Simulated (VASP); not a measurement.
# Ba2TiO4 (P4/mmm) in VASP: reference runs

Reference runs on Ba2TiO4: the cell as given and a disturbed copy, then over a range of volumes.

Everything below comes from runs of VASP 6.6.1. Logs are shortened: lines on timing, memory, paths and dates and some standing lists are left out, and cuts for length are marked.

## (1) The structure

It takes space group P4/mmm (No. 123, tetragonal). Conventional cell: a = 3.982 Å, b = 3.982 Å, c = 8.788 Å, α = 90.00°, β = 90.00°, γ = 90.00°. Ba (site symmetry 4mm) has 8 O at 2.81 to 2.82 Å as nearest neighbours. Around Ti (site symmetry 4/mmm) lie 6 O at 1.99 Å. Around O (site symmetry mmm) lie 2 Ti at 1.99 Å. O (site symmetry 4mm) has 1 Ti at 1.99 Å as nearest neighbours.

The cell comes from a database or a generator and needn't be the stable form of this composition.

## (2) Single point, PBE

Input file INCAR:

```
PREC = Accurate
ENCUT = 520
EDIFF = 1E-7
ISMEAR = -1
SIGMA = 0.05
LREAL = F
LASPH = T
NELM = 60
ALGO = Normal
ISIF = 2
LWAVE = F
LCHARG = F
GGA = PE
NBANDS = 37
```

Input file KPOINTS:

```
regular mesh
0
Gamma
  7 7 3
```

Input file POSCAR:

```
Ba2TiO4
1.0
    3.9820530000      0.0000000000      0.0000000000
    0.0000000000      3.9820530000      0.0000000000
    0.0000000000      0.0000000000      8.7881510000
Ba Ti O
2 1 4
Direct
    0.0000000000      0.0000000000      0.2744290000
    0.0000000000      0.0000000000      0.7255710000
    0.5000000000      0.5000000000      0.5000000000
    0.5000000000      0.0000000000      0.5000000000
    0.5000000000      0.5000000000      0.2733830000
    0.5000000000      0.5000000000      0.7266170000
    0.0000000000      0.5000000000      0.5000000000
```

Potentials or basis: VASP PAW PBE potentials, release 64 (Ba_sv, Ti_sv, O).

Started as:

```
cat potpaw_PBE.64/Ba_sv/POTCAR potpaw_PBE.64/Ti_sv/POTCAR potpaw_PBE.64/O/POTCAR > POTCAR
mpirun -np 1 vasp_std > vasp.out
```

OUTCAR:

```text
PREC = Accurate
   ENCUT = 520
   EDIFF = 1E-7
   ISMEAR = -1
   LREAL = F
   LASPH = T
   NELM = 60
   ISIF = 2
   GGA = PE

 ion  position               nearest neighbor table
   1  0.000  0.000  0.274-   4 2.81   7 2.81   7 2.81   4 2.81   5 2.82   5 2.82   5 2.82   5 2.82
                             3 3.44   3 3.44   3 3.44   3 3.44   2 3.96
   2  0.000  0.000  0.726-   4 2.81   7 2.81   7 2.81   4 2.81   6 2.82   6 2.82   6 2.82   6 2.82
                             3 3.44   3 3.44   3 3.44   3 3.44   1 3.96
   3  0.500  0.500  0.500-   4 1.99   7 1.99   4 1.99   7 1.99   6 1.99   5 1.99   1 3.44   2 3.44
                             1 3.44   1 3.44   2 3.44   2 3.44   1 3.44   2 3.44
   4  0.500  0.000  0.500-   3 1.99   3 1.99   1 2.81   2 2.81   1 2.81   2 2.81
   5  0.500  0.500  0.273-   3 1.99   1 2.82   1 2.82   1 2.82   1 2.82
   6  0.500  0.500  0.727-   3 1.99   2 2.82   2 2.82   2 2.82   2 2.82
   7  0.000  0.500  0.500-   3 1.99   3 1.99   1 2.81   1 2.81   2 2.81   2 2.81

  LATTYP: Found a simple tetragonal cell.
 ALAT       =     3.9820530000
 C/A-ratio  =     2.2069397369

  Lattice vectors:

 A1 = (   3.9820530000,   0.0000000000,   0.0000000000)
 A2 = (   0.0000000000,   3.9820530000,   0.0000000000)
 A3 = (   0.0000000000,   0.0000000000,   8.7881510000)

Analysis of symmetry for initial positions (statically):
=====================================================================
 Subroutine PRICEL returns:
 Original cell was already a primitive cell.

 Routine SETGRP: Setting up the symmetry group for a
 simple tetragonal supercell.

 Subroutine GETGRP returns: Found 16 space group operations
 (whereof 16 operations were pure point group operations)
 out of a pool of 16 trial point group operations.

The static configuration has the point symmetry D_4h.

Analysis of symmetry for dynamics (positions and initial velocities):
=====================================================================
 Subroutine PRICEL returns:
 Original cell was already a primitive cell.

 Routine SETGRP: Setting up the symmetry group for a
 simple tetragonal supercell.

 Subroutine GETGRP returns: Found 16 space group operations
 (whereof 16 operations were pure point group operations)
 out of a pool of 16 trial point group operations.

The dynamic configuration has the point symmetry D_4h.

 Subroutine INISYM returns: Found 16 space group operations
 (whereof 16 operations are pure point group operations),
[... 104 lines left out ...]
   NSW    =      0    number of steps for IOM
   IBRION =     -1    ionic relax: 0-MD 1-quasi-New 2-CG
   NFREE  =      0    steps in history (QN), initial steepest desc. (CG)
   ISIF   =      2    stress and relaxation
   ISYM   =      2    0-nonsym 1-usesym 2-fastsym
   POTIM  = 0.5000    time-step for ionic-motion
   TEBEG  =    0.0;   TEEND  =   0.0 temperature during run
   PSTRESS=    0.0 pullay stress
   NELECT =      56.0000    total number of electrons
   NUPDOWN=      -1.0000    fix difference up-down
   EMIN   =  10.00;   EMAX   =-10.00  energy-range for DOS
   EFERMI =   0.00;   METHOD = LEGACY
   ISMEAR =    -1;   SIGMA  =   0.05  broadening in eV -4-tet -1-fermi 0-gaus
   EFERMI_NEDOS =   21; number of points for ismear=-14 and -15
   IALGO  =     38    algorithm
   IMIX   =      4    mixing-type and parameters
     AMIX     =   0.40;   BMIX     =  1.00
     AMIX_MAG =   1.60;   BMIX_MAG =  1.00
  volume/ion in A,a.u.               =      19.91       134.34
  Fermi-wavevector in a.u.,A,eV,Ry     =   1.208093  2.282964 19.857544  1.459488
  Thomas-Fermi vector in A             =   2.343711
   LORBIT       =      0    0 simple, 1 ext, 2 COOP (PROOUT), +10 PAW based schemes
   GGA     = PE    functional components
   LHFCALC =     F    Hartree Fock is set to
   AEXX    =    0.0000 exact exchange contribution
   IVDW    =     0    specifies the selected vdW correction
   LEPSILON=     F    determine dielectric tensor
   LRPA    =     F    only Hartree local field effects (RPA)
 non-spin polarized calculation
  energy-cutoff  :      520.00
  volume of cell :      139.35
 maximum number of plane-waves:      3793
 NGX is ok and might be reduce to    30
   NGX = 15   NGY = 15   NGZ = 33

 number of electron      55.9999972 magnetization

 Free energy of the ion-electron system (eV)
  ---------------------------------------------------
  ext. energy  EPLUGINS =         0.00000000
  ---------------------------------------------------
  free energy    TOTEN  =       -51.43924744 eV

  energy without entropy =      -51.43924744  energy(sigma->0) =      -51.43924744

 E-fermi :   2.6490     XC(G=0):  -8.8147

 val. band max:        1.6468555653   @ k =   0.2857   0.0000   0.0000
 cond. band min:       3.5649151716   @ k =   0.0000   0.0000   0.0000
 fundamental gap:      1.9180596063
 Fermi energy:         2.6490037142

 k-point     1 :       0.0000    0.0000    0.0000
  band No.  band energies     occupation
      1     -54.6788      2.00000
      2     -30.9640      2.00000
      3     -30.9640      2.00000
      4     -30.8208      2.00000
      5     -24.2014      2.00000
      6     -24.1407      2.00000
[... 789 lines left out ...]
     36       7.5211      0.00000
     37       7.9255      0.00000

------------------------ aborting loop because EDIFF is reached ----------------------------------------

  FORCE on cell =-STRESS in cart. coord.  units (eV):
  Direction    XX          YY          ZZ          XY          YZ          ZX
  --------------------------------------------------------------------------------------
  -------------------------------------------------------------------------------------
  Total       -0.1159667     -0.1159667      0.0548569      0.0000000      0.0000000      0.0000000
  in kB       -1.3333132     -1.3333132      0.6307102      0.0000000      0.0000000      0.0000000
  external PRESSURE =      -0.6786388 kB  Pullay stress =       0.0000000 kB

 VOLUME and BASIS-vectors are now :
 -----------------------------------------------------------------------------
  energy-cutoff  :      520.00
  volume of cell :      139.35
      direct lattice vectors                 reciprocal lattice vectors
     3.982053000  0.000000000  0.000000000     0.251126743  0.000000000  0.000000000
     0.000000000  3.982053000  0.000000000     0.000000000  0.251126743  0.000000000
     0.000000000  0.000000000  8.788151000     0.000000000  0.000000000  0.113789579

 POSITION                                       TOTAL-FORCE (eV/Angst)
 -----------------------------------------------------------------------------------
      0.00000      0.00000      2.41172         0.000000      0.000000      0.061411
      0.00000      0.00000      6.37643         0.000000      0.000000     -0.061411
      1.99103      1.99103      4.39408         0.000000      0.000000      0.000000
      1.99103      0.00000      4.39408         0.000000      0.000000      0.000000
      1.99103      1.99103      2.40253         0.000000     -0.000000      0.067903
      1.99103      1.99103      6.38562        -0.000000     -0.000000     -0.067903
      0.00000      1.99103      4.39408         0.000000      0.000000      0.000000
 -----------------------------------------------------------------------------------
    total drift:                                0.000000      0.000000      0.000000

  FREE ENERGIE OF THE ION-ELECTRON SYSTEM (eV)
  ---------------------------------------------------
  free  energy   TOTEN  =       -51.4392474395 eV

  energy  without entropy=      -51.4392474385  energy(sigma->0) =      -51.43924744
```

Run time: 2.6 min. Hardware: 1 thread of Intel Xeon Platinum 8259CL at 2.50GHz (Skylake/Cascade Lake), shared host; peak memory 0.29 GiB.

What came out:

```
Free energy            : -51.4392 eV
Pressure               : -0.1 GPa
Largest force          : 0.068 eV/Å
Band gap on the k mesh : 1.92 eV, indirect (least direct gap 1.97 eV)
```

Forces on the atoms (eV/Å):
```
Ba   0.000  0.000  0.061
Ba   0.000  0.000 -0.061
Ti   0.000  0.000  0.000
O    0.000  0.000  0.000
O    0.000  0.000  0.068
O    0.000  0.000 -0.068
O    0.000  0.000  0.000
```

Levels at points of the mesh, in eV from the valence-band top:
| k point | band 25 | band 26 | band 27 | band 28 | band 29 | band 30 | band 31 | band 32 |
| --- | --- | --- | --- | --- | --- | --- | --- | --- |
| (0.00, 0.00, 0.00) | -0.94 | -0.30 | -0.05 | -0.05 | 1.92 | 2.04 | 3.02 | 3.02 |

Caveat: spin-orbit coupling is left out, which moves the levels of the heavy elements; an odd mesh through Γ misses points on the zone boundary, where band edges often lie. PBE gaps usually lie below the measured ones, often by a third to a half.

## (3) Single point, PBE (atoms moved at random, drawn with an rms of 0.05 Å)

Input file INCAR:

```
SYSTEM = Ba2TiO4
PREC = Accurate
ENCUT = 520
EDIFF = 1E-7
ISMEAR = -1
SIGMA = 0.05
LREAL = .FALSE.
LASPH = .TRUE.
NELM = 100
ALGO = Normal
ISIF = 2
LWAVE = .FALSE.
LCHARG = .FALSE.
GGA = PE
NBANDS = 37
```

Input file KPOINTS:

```
regular mesh
0
G
  7 7 3
  0 0 0
```

Input file POSCAR:

```
Ba2TiO4
1.0
    3.9820530000      0.0000000000      0.0000000000
    0.0000000000      3.9820530000      0.0000000000
    0.0000000000      0.0000000000      8.7881510000
Ba Ti O
2 1 4
Direct
   -0.0090680000      0.0045440000      0.2777660000
    0.0129820000     -0.0073850000      0.7295840000
    0.5020910000      0.4999290000      0.5038040000
    0.5068850000      0.0085570000      0.4972530000
    0.5058960000      0.5076120000      0.2756330000
    0.4940460000      0.5023650000      0.7250160000
   -0.0059150000      0.4981290000      0.5017100000
```

Potentials or basis: VASP PAW PBE potentials, release 64 (Ba_sv, Ti_sv, O).

Started as:

```
cat potpaw_PBE.64/Ba_sv/POTCAR potpaw_PBE.64/Ti_sv/POTCAR potpaw_PBE.64/O/POTCAR > POTCAR
mpirun -np 1 vasp_std > vasp.out
```

Wall time 8.2 min (1 thread of Intel Xeon Platinum 8259CL at 2.50GHz (Skylake/Cascade Lake), shared host); peak memory 0.48 GiB.

It converged, with:

```yaml
Free_energy: -51.3922 eV
Pressure: 0.4 GPa
Largest_force: 0.784 eV/Å
Band_gap_on_the_k_mesh: 1.90 eV, indirect (least direct gap 1.96 eV)
```

Forces in eV/Å, atoms in the order of the input:
```
Ba   0.124 -0.018 -0.041
Ba  -0.152  0.108 -0.306
Ti   0.045 -0.059 -0.780
O   -0.247 -0.283  0.452
O   -0.178  0.005  0.010
O    0.038  0.069  0.435
O    0.369  0.179  0.230
```

Stress tensor (GPa, compression positive):
```
 0.22 -0.03 -0.15
-0.03  0.17  0.47
-0.15  0.47  0.92
```

Levels at points of the mesh, in eV from the valence-band top:
| k point | band 26 | band 27 | band 28 | band 29 | band 30 | band 31 |
| --- | --- | --- | --- | --- | --- | --- |
| (0.00, 0.00, 0.00) | -0.37 | -0.09 | -0.06 | 1.90 | 1.91 | 3.03 |

Caveat: spin-orbit coupling is left out, which moves the levels of the heavy elements; an odd mesh through Γ misses points on the zone boundary, where band edges often lie.

(Continued in part 2 of 2.)
